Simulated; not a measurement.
Set up this calculation, as the native input.

- Task: single point
- Functional: PBE
- Potentials or basis: built-in PAW
- Cutoff: 420 eV (not typed: the program's choice for these potentials)
- k mesh: 10 × 10 × 10
- Occupations: gaussian, width 0.012 eV
- Spin: no spin polarisation

The system is NaTiO2.

```
CELL_PARAMETERS angstrom
1.50659 0.86983 5.39905
-1.50659 0.86983 5.39905
0.00000 -1.73966 5.39905
ATOMIC_POSITIONS crystal
Ti 0.50000 0.50000 0.50000
Na 0.00000 0.00000 0.00000
O 0.23620 0.23620 0.23620
O 0.76380 0.76380 0.76380
```

The cell comes from a database or a generator and needn't be the stable form of this composition.

One way to write it, as run:

input.yaml

```yaml
crystal:
  lattice:
    - [1.50659145, 0.8698309792, 5.3990454898]
    - [-1.50659145, 0.8698309792, 5.3990454898]
    - [0.0, -1.7396619584, 5.3990454898]
  atoms:
    - { symbol: Ti, position: [0.5, 0.5, 0.5] }
    - { symbol: Na, position: [0.0, 0.0, 0.0] }
    - { symbol: O, position: [0.23619639, 0.23619639, 0.23619639] }
    - { symbol: O, position: [0.76380361, 0.76380361, 0.76380361] }
hamiltonian:
  xc: pbe
  pseudopotentials: { kind: paw }
kpoints:
  mp_grid: { grid: [10, 10, 10] }
scf:
  occupations: { method: gaussian, width: 0.012 }
output:
  forces: true
  stress: true
  eigenvalues: true
```

Potentials or basis: built-in PAW.

Command:

```console
$ dft run input.yaml --threads 2 --pin off --max-ram 5632MiB --backend cpu --events-out ev --progress --plain --runs-dir out
```

It gave:

- Pressure: 1.8 GPa
- Largest force: 0.212 eV/Å
- Band gap on the k mesh: none (metal or under the smearing width)

Caveat: the pressure holds a Pulay correction of +0.6 GPa for the finite cutoff; an odd number of electrons without spin polarisation forces a metal; a magnetic or distorted state may lie lower; semilocal functionals often make such compounds metallic where correlation or magnetic order opens a gap, which also shifts bond lengths.

Run time: 3.3 s on 2 threads of Intel(R) Xeon(R) Processor @ 2.70GHz, with other jobs on the host, peak memory 0.42 GiB.
